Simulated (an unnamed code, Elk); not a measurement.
## unnamed-code LAPW against Elk on Cu

```xyz
1
Lattice="0.0000 1.8075 1.8075 1.8075 0.0000 1.8075 1.8075 1.8075 0.0000" Properties=species:S:1:pos:R:3 pbc="T T T"
Cu    0.0000    0.0000    0.0000
```

The cell is COD entry 5000216, as deposited and not checked against the literature; nothing was relaxed.

Methods: DFT, PBE, all-electron LAPW, scalar-relativistic (unnamed code); DFT, PBE, all-electron APW+lo, Dirac cores, scalar-relativistic bands (Elk 11.2.3 with local patches).

For LAPW: a Γ-centred 19×19×19 k mesh, Fermi–Dirac smearing of 0.08 eV, basis error target 0.25 meV/atom, no spin polarisation. Elk uses a Γ-centred 16×16×16 k mesh, Fermi–Dirac smearing of 0.0544 eV, R·Kmax = 8 on the mean sphere radius, lmax = 10.

Levels are in eV from the Fermi level of each run, named by the unnamed code's filling and matched by band index.

```tsv
quantity	unnamed code	Elk	difference
third level below zero at W (0.500, 0.250, 0.750)	-3.572	-3.489	+0.083
highest filled level at W (0.500, 0.250, 0.750)	-1.500	-1.413	+0.087
lowest empty level at W (0.500, 0.250, 0.750)	6.130	6.207	+0.077
third level below zero at K (0.375, 0.375, 0.750)	-2.799	-2.715	+0.084
highest filled level at K (0.375, 0.375, 0.750)	-1.699	-1.611	+0.088
lowest empty level at K (0.375, 0.375, 0.750)	4.257	4.332	+0.075
third empty level at K (0.375, 0.375, 0.750)	7.764	7.850	+0.086
third level below zero at X (0.500, 0.000, 0.500)	-1.664	-1.575	+0.089
highest filled level at X (0.500, 0.000, 0.500)	-1.500	-1.412	+0.088
lowest empty level at X (0.500, 0.000, 0.500)	1.399	1.469	+0.070
```

Question: How closely do the listed levels (all under 8 eV) agree, and where least?

Answer: On average within 83 meV; the largest difference is 89 meV, for the third level below zero at X (0.500, 0.000, 0.500). Mesh, smearing or basis can differ between the runs, so the differences give a measure of numerical error and don't rank the programs.

Wall time: unnamed code, 33 s on one thread of Intel Xeon Platinum 8259CL (Skylake/Cascade Lake). The hosts were shared with other jobs. The unnamed code was a development build.
